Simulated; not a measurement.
Theory: DFT PBE, scalar-relativistic, plane waves, PAW. Settings: cutoff 420 eV, Γ-centred meshes spaced at most about 0.3 Å⁻¹, and about 0.25 Å⁻¹ or finer for metals (2π included), Gaussian smearing. No spin polarisation.

Each guess is relaxed in cell and atoms at zero pressure, on a coarse mesh first where it starts far from rest and then on a converged one. The steps can't lower the symmetry of the start, but it can rise. Energies are static (0 K, no zero-point motion).

This guess for LaSiRu isn't its lowest structure:

```
CELL_PARAMETERS angstrom
4.55225 0.00000 0.00000
-2.27613 3.94237 0.00000
0.00000 0.00000 5.60252
ATOMIC_POSITIONS crystal
La 0.00000 0.00000 0.00000
La 0.00000 0.00000 0.50000
Si 0.33333 0.66667 0.75000
Si 0.66667 0.33333 0.25000
Ru 0.33333 0.66667 0.25000
Ru 0.66667 0.33333 0.75000
```

Task: Where does the relaxation end?

Result: P6_3/mmc at 16.8 Å³/atom → P6_3/mmc at 21.7 Å³/atom. Conventional cell: a = 4.136 Å, c = 8.798 Å. La is surrounded by 6 Ru at 3.25 Å, 6 Si at 3.25 Å, 6 La at 4.14 Å and 2 La at 4.40 Å; around Si lie 3 Ru at 2.39 Å and 6 La at 3.25 Å; Ru is surrounded by 3 Si at 2.39 Å and 6 La at 3.25 Å.

```xyz
6
Lattice="4.1357 0.0000 0.0000 -2.0678 3.5816 0.0000 0.0000 0.0000 8.7980" Properties=species:S:1:pos:R:3 pbc="T T T"
La    0.0000    0.0000    0.0000
La    0.0000    0.0000    4.3990
Si    0.0000    2.3877    6.5985
Si    2.0678    1.1939    2.1995
Ru    0.0000    2.3877    2.1995
Ru    2.0678    1.1939    6.5985
```

Task: Compare it with the lowest LaSiRu structure at this level.

Result: It lies 141 meV/atom above the lowest of the 6 forms computed, a structure that the Crystallography Open Database (COD) lists. Space group P4/nmm (No. 129), tetragonal, a = 4.254 Å, c = 7.183 Å. La has 4 Ru at 3.11 Å, 4 Si at 3.19 Å, 1 Si at 3.46 Å, 1 Si at 3.73 Å, 4 La at 4.01 Å and 4 La at 4.25 Å; Si has 4 Ru at 2.44 Å, 4 La at 3.19 Å and 1 La at 3.46 Å; around Ru lie 4 Si at 2.44 Å, 4 Ru at 3.01 Å and 4 La at 3.11 Å. That form has 21.7 Å³/atom and no gap on its mesh, nor has the guess's end. Counting Si atoms around La and Ru (those within 1.25 times the shortest such distance or 1.15 times the sum of covalent radii), the guess's end has La 6, Ru 3 and the lowest form has La 6, Ru 4.

Some types were kept out of the candidates beforehand, so the set may lack a known form.
